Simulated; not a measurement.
# InRh (Pm-3m): further runs, part 2 of 2

The steps go on from the part before.

**4. Relaxation of cell and atoms, PBE, target pressure 5 GPa, at which the enthalpy is minimised**

Input file input.yaml:

```yaml
crystal:
  lattice:
    - [3.196, 0.0, 0.0]
    - [0.0, 3.196, 0.0]
    - [0.0, 0.0, 3.196]
  atoms:
    - { symbol: In, position: [0.5, 0.5, 0.5] }
    - { symbol: Rh, position: [0.0, 0.0, 0.0] }
hamiltonian:
  xc: pbe
  pseudopotentials: { kind: paw }
kpoints:
  mp_grid: { grid: [8, 8, 8] }
scf:
  occupations: { method: fermi_dirac, width: 0.05 }
output:
  forces: true
  stress: true
  eigenvalues: true
relax:
  f_tol: 0.01
  max_steps: 40
  cell: { stress_tol: 0.05, p_target: 5.0 }
```

Potentials or basis: built-in PAW.

Launch:

```console
> dft run input.yaml --threads 2 --pin off --max-ram 5632MiB --backend cpu --events-out ev --progress --plain --runs-dir out
```

Output:

```text
Warning: RAYON_NUM_THREADS=2 ignored (pool sized by the plan → 2); use --threads N
Engine: dft, x86_64-unknown-linux-gnu
Pseudopotentials: kind: paw
Pseudopotential: In, paw, valence charge 13, recommended cutoff 420 eV (normal), In.paw
Pseudopotential: Rh, paw, valence charge 17, recommended cutoff 420 eV (normal), Rh.paw
Functional definition: PBE
  parameter kappa = 0.804
  parameter beta = 0.06672455060314922
  exchange = pbe_x(kappa = kappa, mu = beta*pi^2/3)
  correlation = pbe_c(beta = beta)
Crystal: 2 atoms, lattice volume = 32.645 Å³
Basis set: ecut = 420 eV, 619 PW (Γ), exchange–correlation on 48×48×48 points (8 copies of the dense FFT grid, shifted against one another)
Bands: 19, of which v1, the nominal top of the filled ones, is band 15 counted from 1 (14 counted from 0)
Symmetry: 48 space group operations
Space group: Pm-3m (ITA 221), of the structure as read, at distance tolerance 3.2e-5 Å
k-points: 35 of 512
Non-local potential: In, projectors of the file, l = 0: 2, l = 1: 2, l = 2: 2, l = 3: 2
Non-local potential: Rh, projectors of the file, l = 0: 3, l = 1: 2, l = 2: 2, l = 3: 1
PAW form: soft (Blöchl's): semilocal exchange-correlation on the pseudo side does not see the compensation charge
PAW one-centre angular grid: In, 590 points (default); XC on 64 Gauss nodes
PAW one-centre angular grid: Rh, 590 points (default); XC on 64 Gauss nodes
Initial density: superposition of atomic densities (neutral atoms: chi_scale 0, normalization atom), corrected by the library's trained network
Initial wavefunctions: pseudopotential atomic-orbital guess
Functional: x = pbe(κ = 0.804, μ = 0.2195149727645171), c = pbe(β = 0.06672455060314922)
SCF iter   1: F=—  HF=-12001.512431 eV  |F-HF|=—  |Δ(HF+E_count)|=         —  Δρ=1.44e-3  dr2=4.24e-4  ethr=1.77e-3  ⟨swp⟩=5.8  Hψ=2924  notcnv=0
preconditioner: auto → none  [metal: Δε(μ)=0.048 eV  Ē_g=13.746 eV  σ=0.050 eV  W_gap=0.24  n_scr=6 (ndim 8)  ℏωp=30.5 eV  f_vac=0.000  D(μ)=1.39/eV (n_scr^D=6)  sad-step TF]
SCF iter   2: F=—  HF=-12001.513090 eV  |F-HF|=—  |Δ(HF+E_count)|=   6.60e-4  Δρ=8.42e-4  dr2=1.83e-4  ethr=1.41e-6  ⟨swp⟩=3.0  Hψ=1622  notcnv=0
SCF iter   3: F=—  HF=-12001.513161 eV  |F-HF|=—  |Δ(HF+E_count)|=   7.04e-5  Δρ=1.82e-4  dr2=8.22e-6  ethr=6.09e-7  ⟨swp⟩=2.0  Hψ=1018  notcnv=0
SCF iter   4: F=—  HF=-12001.513150 eV  |F-HF|=—  |Δ(HF+E_count)|=   1.08e-5  Δρ=3.63e-5  dr2=1.84e-7  ethr=2.74e-8  ⟨swp⟩=2.0  Hψ=925  notcnv=0
iter 5 did not close the SCF: its close was put off for the readings that it lacked (scf_convergence_deferred on its scf_iter line)
SCF iter   5: F=-12001.513150 eV  HF=-12001.513150 eV  |F-HF|=3.50e-9  |Δ(HF+E_count)|=   1.77e-8  Δρ=1.00e-5  dr2=1.28e-8  ethr=6.12e-10  ⟨swp⟩=2.2  Hψ=1117  notcnv=0
SCF iter   6: F=-12001.513150 eV  HF=-12001.513150 eV  |F-HF|=9.09e-11  |Δ(HF+E_count)|=   5.54e-9  Δρ=1.48e-6  dr2=3.75e-10  ethr=4.27e-11  ⟨swp⟩=2.1  Hψ=2154  notcnv=0
SCF 1 converged in 6 iterations: F = -12001.513150 eV  dr2 = 3.75e-10
relax step   1: F+E_penalty+E_count = -12001.51315013 eV  Δ(F+E_penalty+E_count) = +0.000e0 eV  max|allowed force component| = 1.874e-29 eV/Å  Δτ_max = 0.0000 Å  P = +6.340 GPa  Ω = 32.645 Å³  (6 SCF iters, dr2 threshold 1.00e-7 eV, accepted)
[... 26 lines left out ...]
Initial wavefunctions: pseudopotential atomic-orbital guess (no wavefunctions were taken with the density)
iter 1 solved again at ethr=6.00e-9 eV; its pass at ethr=3.10e-3 eV (dr2=1.80e-6 eV) is discarded
SCF iter   1: F=—  HF=-12001.522006 eV  |F-HF|=—  |Δ(HF+E_count)|=         —  Δρ=2.28e-5  dr2=3.14e-8  ethr=6.00e-9  ⟨swp⟩=4.0  Hψ=5126  notcnv=0
preconditioner: auto → none  [metal: Δε(μ)=0.046 eV  Ē_g=13.683 eV  σ=0.050 eV  W_gap=0.23  n_scr=6 (ndim 8)  ℏωp=30.4 eV  f_vac=0.000  D(μ)=1.40/eV (n_scr^D=18)]
SCF iter   2: F=—  HF=-12001.522003 eV  |F-HF|=—  |Δ(HF+E_count)|=   3.47e-6  Δρ=1.00e-5  dr2=5.56e-9  ethr=1.05e-10  ⟨swp⟩=2.1  Hψ=1108  notcnv=0
SCF iter   3: F=—  HF=-12001.522003 eV  |F-HF|=—  |Δ(HF+E_count)|=   4.29e-9  Δρ=2.29e-6  dr2=2.60e-10  ethr=1.85e-11  ⟨swp⟩=2.1  Hψ=1085  notcnv=0
iter 4 did not close the SCF: its close was put off for the readings that it lacked (scf_convergence_deferred on its scf_iter line)
SCF iter   4: F=-12001.522003 eV  HF=-12001.522003 eV  |F-HF|=1.82e-12  |Δ(HF+E_count)|=  3.78e-10  Δρ=3.50e-7  dr2=1.73e-11  ethr=1.00e-12  ⟨swp⟩=2.1  Hψ=1114  notcnv=0
iter 5 did not close the SCF: its close was put off for the readings that it lacked (scf_convergence_deferred on its scf_iter line)
SCF iter   5: F=-12001.522003 eV  HF=-12001.522003 eV  |F-HF|=1.82e-12  |Δ(HF+E_count)|=  5.46e-12  Δρ=8.86e-8  dr2=8.22e-13  ethr=1.00e-12  ⟨swp⟩=1.0  Hψ=665  notcnv=0
iter 6 did not close the SCF: its close was put off for the readings that it lacked (scf_convergence_deferred on its scf_iter line)
SCF iter   6: F=-12001.522003 eV  HF=-12001.522003 eV  |F-HF|=3.64e-12  |Δ(HF+E_count)|=    0.00e0  Δρ=4.48e-9  dr2=3.53e-15  ethr=1.00e-12  ⟨swp⟩=1.0  Hψ=665  notcnv=0
iter 7 did not close the SCF: its close was put off for the readings that it lacked (scf_convergence_deferred on its scf_iter line)
SCF iter   7: F=-12001.522003 eV  HF=-12001.522003 eV  |F-HF|=1.82e-12  |Δ(HF+E_count)|=    0.00e0  Δρ=7.36e-10  dr2=4.30e-17  ethr=1.00e-12  ⟨swp⟩=1.0  Hψ=665  notcnv=0
SCF iter   8: F=-12001.522003 eV  HF=-12001.522003 eV  |F-HF|=3.64e-12  |Δ(HF+E_count)|=  5.46e-12  Δρ=1.24e-10  dr2=2.74e-18  ethr=1.00e-12  ⟨swp⟩=2.0  Hψ=1835  notcnv=0
SCF 4 converged in 8 iterations: F = -12001.522003 eV  dr2 = 2.74e-18
relax step   4: F+E_penalty+E_count = -12001.52200272 eV  Δ(F+E_penalty+E_count) = -1.728e-4 eV  max|allowed force component| = 1.190e-29 eV/Å  Δτ_max = 0.0000 Å  P = +4.967 GPa  Ω = 32.896 Å³  stress off target by 3.30e-2 GPa  SCF on the basis re-selected at this cell (its energy is not comparable with the rows above)  (8 SCF iters)
basis re-selected at this cell: Δ(F+E_penalty+E_count) = -1.728e-4 eV, ΔP = -0.004 GPa vs the last step (what re-selecting the basis moved, of the pressure what is left beyond the Pulay correction that the steps carried, after the strain that the cell walked since its last selection, with what the two solves' SCF thresholds leave and, on support functions, any second-order correction that the steps lacked; it is no measure of the basis error at this ecutwfc). This SCF's stress stands 3.30e-2 GPa from its target on what of the cell is left free (relax.cell.stress_tol is 5.00e-2 GPa) and its largest allowed force component is 1.19e-29 eV/Å (relax.f_tol is 1.00e-2 eV/Å): within both
SCF converged after 8 iterations
Free energy (F): -12001.522003 eV
Harris-Foulkes:  -12001.522003 eV  (|F-HF|=3.64e-12)
Internal energy: -12001.511403 eV  (E = F + TS)
E sigma→0 (E₀):  -12001.516703 eV
Entropy (-TS):   -0.010599 eV (-5.300 meV/atom)
Fermi energy:    18.067808 eV
--- Per-component energies (eV) ---
  E_band       = -77.603629
  E_kinetic    = 822.973273
  E_local      = -2633.014651  (includes V_loc(G=0)·N_el)
  E_nonlocal   = 725.330623
  E_hartree    = 983.404355
  E_xc         = -438.419577
  E_vxc        = -379.697471  (∫ρ·V_xc dr)
  E_paw        = -7745.355115  (= ΣΔE_a)
  E_vpaw       = -580.005023  (= ΣTr[D̂ρ^β])
  E_aug_tail   = 0.000910  (compensation charges beyond the density's cutoff)
  E_ewald      = -3716.431222
  E_smearing   = -0.010599  (= −TS)
  E_closure    = 0.000000  (closes the sum)
  Σ components = -12001.522003   (vs F -12001.522003, Δ=0.00e0)
--- Forces (eV/Å), atoms counted from 1 ---
  atom   1  In    -0.00000000     0.00000000    -0.00000000
  atom   2  Rh     0.00000000    -0.00000000     0.00000000
  max |Σ_I F_I| component: 2.25e-29 eV/Å
--- Stress (GPa, compression-positive) ---
        4.966952       0.000000       0.000000
        0.000000       4.966952       0.000000
        0.000000       0.000000       4.966952
  P = ⅓ Tr σ = 4.9670 GPa (49.670 kbar)
--- Band table (eV; the first three rows and the last of 35) ---
  k-point 0: bands = ["-60.1038", "-28.0255", "-28.0255", "-28.0255", "3.0463", "3.0463", "3.5385", "3.5385", "3.5385", "7.6608", "14.6955", "14.6955", "16.8297", "16.8297", "16.8297", "22.6368", "22.6368", "22.6368", "28.9496"]
  k-point 1: bands = ["-60.1033", "-28.0352", "-28.0249", "-28.0249", "3.0576", "3.1083", "3.5209", "3.5209", "3.5445", "7.9266", "14.6953", "14.7217", "16.5639", "16.5639", "16.8135", "21.2613", "23.2280", "23.2280", "29.2325"]
  k-point 2: bands = ["-60.1020", "-28.0585", "-28.0233", "-28.0233", "3.0850", "3.2576", "3.4789", "3.4789", "3.5592", "8.7160", "14.5315", "14.6946", "16.0370", "16.0370", "16.7745", "19.2199", "24.7308", "24.7308", "28.8770"]
  k-point 34: bands = ["-60.0932", "-28.0783", "-28.0783", "-28.0783", "3.2273", "3.2273", "3.2273", "3.7982", "3.7982", "13.3139", "13.3139", "13.3139", "17.5924", "17.5924", "18.3284", "22.3272", "22.3272", "22.3272", "23.6902"]
--- Relaxed structure (3 steps of the walk, 2 accepted, 1 SCFs on fresh bases) ---
  F+E_penalty+E_count = -12001.52200272 eV   max|allowed force component| = 1.190e-29 eV/Å   (the final SCF, on the basis selected at the relaxed cell)
  cell:  # Å, volume = 32.8961 Å³
    - [3.2041653159336585, 1.564818079814629e-34, -3.209883240645393e-35]
    - [2.8086478355647186e-35, 3.2041653159336585, -4.81482486096809e-35]
    - [-6.419766481290786e-35, 0.0, 3.2041653159336585]
  atoms:
    - { symbol: In, position: [0.5, 0.5, 0.5] }
    - { symbol: Rh, position: [-1.7698006457481572e-47, -9.63399545064521e-49, -1.1418068682246174e-48] }
```

It took 3.5 s on 2 threads of Intel Xeon Platinum 8259CL at 2.50GHz (Skylake/Cascade Lake), shared host; peak memory 0.39 GiB.

What came out:

```
Free energy                                            : -12001.5220 eV
Relaxed volume                                         : 16.45 Å³/atom
Relaxed cell                                           : a = 3.204 Å, b = 3.204 Å, c = 3.204 Å, α = 90.00°, β = 90.00°, γ = 90.00°
Space group after relaxing (to 0.05 Å)                 : Pm-3m (No. 221)
Energy change on relaxing (the enthalpy is what falls) : -4.4 meV/atom
Ionic steps                                            : 3
Pressure after relaxing                                : 5.0 GPa
Band gap on the k mesh                                 : none (metal or under the smearing width)
```

Step by step:
| step | energy change (eV) | largest force (eV/Å) | volume (Å³) |
| --- | --- | --- | --- |
| 1 | 0.0000 | 0.0000 | 32.65 |
| 2 | -0.0087 | 0.0000 | 32.90 |
| 3 | -0.0089 | 0.0000 | 32.90 |

Final structure:
```
CELL_PARAMETERS angstrom
3.20417 0.00000 0.00000
0.00000 3.20417 0.00000
0.00000 0.00000 3.20417
ATOMIC_POSITIONS crystal
In 0.50000 0.50000 0.50000
Rh 0.00000 0.00000 0.00000
```

Levels at points of the mesh, in eV from the Fermi level:
| k point | band 12 | band 13 | band 14 | band 15 | band 16 | band 17 | band 18 | band 19 |
| --- | --- | --- | --- | --- | --- | --- | --- | --- |
| (0.00, 0.00, 0.00) | -3.37 | -1.24 | -1.24 | -1.24 | 4.57 | 4.57 | 4.57 | 10.88 |
| (0.00, 0.00, -0.50) | -3.37 | -2.62 | -2.62 | -1.35 | 0.03 | 10.07 | 10.70 | 10.70 |
| (0.00, -0.50, -0.50) | -2.32 | -2.32 | -1.80 | -1.80 | -0.53 | 2.87 | 3.59 | 9.94 |
| (-0.50, -0.50, -0.50) | -4.75 | -0.48 | -0.48 | 0.26 | 4.26 | 4.26 | 4.26 | 5.62 |

Caveat: the plane-wave basis is chosen anew once the cell has moved, so the energies of steps on either side of that aren't comparable.

**5. Summary**

```csv
cell,target pressure (GPa),gap on the mesh (eV),pressure (GPa)
relaxed,0,none,0.0
relaxed to 2 GPa,2,none,2.0
relaxed to 5 GPa,5,none,5.0
```

Alike in all rows: task relaxation of cell and atoms; level PBE; potentials or basis built-in PAW; no spin polarisation; k mesh 8 × 8 × 8; cutoff (eV) 420; smearing fermi-dirac 0.05 eV.

Caveats: the plane-wave basis is chosen anew once the cell has moved, so the energies of steps on either side of that aren't comparable.

Total energies depend on the potentials used, so only differences within one code and one set of settings carry meaning.
